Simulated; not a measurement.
# Ir: equation of state with r2SCAN

Crystal: Ir.

```
CELL_PARAMETERS angstrom
2.75138 0.00000 0.00000
-1.37569 2.38276 0.00000
0.00000 0.00000 4.46229
ATOMIC_POSITIONS crystal
Ir 0.33333 0.66667 0.25000
Ir 0.66667 0.33333 0.75000
```

This isn't the form of Ir at room conditions, which is fcc.

- Program: an electronic-structure code
- Task: equation of state
- Functional: r2SCAN
- Potentials or basis: all-electron LAPW, scalar-relativistic
- Basis error allowed: 0.001 eV/atom
- k mesh: 11 × 11 × 6
- Occupations: fermi-dirac, width 0.05 eV
- Spin: no spin polarisation

| Quantity | Value |
| --- | --- |
| Equilibrium volume | 14.28 Å³/atom |
| Bulk modulus at fixed shape and positions | 373 GPa |
| Pressure derivative of the bulk modulus | 5.1 |

Energy against volume, from the lowest point:
| volume (Å³/atom) | energy (meV/atom) |
| --- | --- |
| 13.749 | 24.13 |
| 14.042 | 4.35 |
| 14.335 | 0.00 |
| 14.627 | 9.29 |
| 14.920 | 30.61 |
| 15.212 | 62.52 |
| 15.505 | 103.75 |

All runs of the series together: 4.7 min on 1 thread of Arm Neoverse V1, with other jobs on the host.

Caveat: the cell was scaled at fixed shape and fractional positions, which overstates the stiffness of a crystal with free parameters, most of all of layers and chains. Spin-orbit coupling is left out, which matters for the levels of Ir.
